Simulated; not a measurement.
One structure, 3 elements: LiF, LiCl, LiBr

Plane-wave DFT with scalar-relativistic PAW potentials, cutoff 420 eV, Γ-centred meshes chosen by cell and gap, Gaussian smearing with energies taken to zero width. Every cell was relaxed (cell and atoms) in a run of its own, within the symmetry of its start. Functional: PBE.

All members share space group Pm-3m and the same sites; only the element on one set of sites changes (F, Cl, Br). Members needn't be the stable form of their composition. Energies over the elements, where given, are against the elements' standard states in the same functional (H₂, N₂, O₂ and halogens uncorrected, Hg as a solid). The first member:

Space group Pm-3m (No. 221). a = 2.560 Å, b = 2.560 Å, c = 2.560 Å, α = 90.00°, β = 90.00°, γ = 90.00°
```csv
atom,site,symmetry,x,y,z
Li,1a,m-3m,0.0000,0.0000,0.0000
F,1b,m-3m,0.5000,0.5000,0.5000
```

Task: How do size, gap and binding change down the group?

Result:
| compound | V (Å³/atom) | a (Å) | gap on mesh (eV) | energy over elements (eV/atom) |
| --- | --- | --- | --- | --- |
| LiF | 8.39 | 2.560 | 7.50 | -2.649 |
| LiCl | 17.71 | 3.284 | 4.37 | -1.569 |
| LiBr | 21.87 | 3.523 | 3.06 | -1.273 |

Over the series the volume grows at each step down the group; the gap narrows; binding against the elements weakens. The p levels of the anion rise down the group and lift the valence band, the usual cause of such narrowing. Less electronegative, larger anions gain less from charge transfer and lattice energy, in line with the weaker binding.

Timing: 7 timed runs behind this took 1.2 to 11 s of wall time each (median 3.3 s), on one thread of AMD EPYC 9R45 (Zen 5) or Intel Xeon 6975P-C (Granite Rapids), where recorded. Some hosts were shared, so the times are rough. The program was a development build.
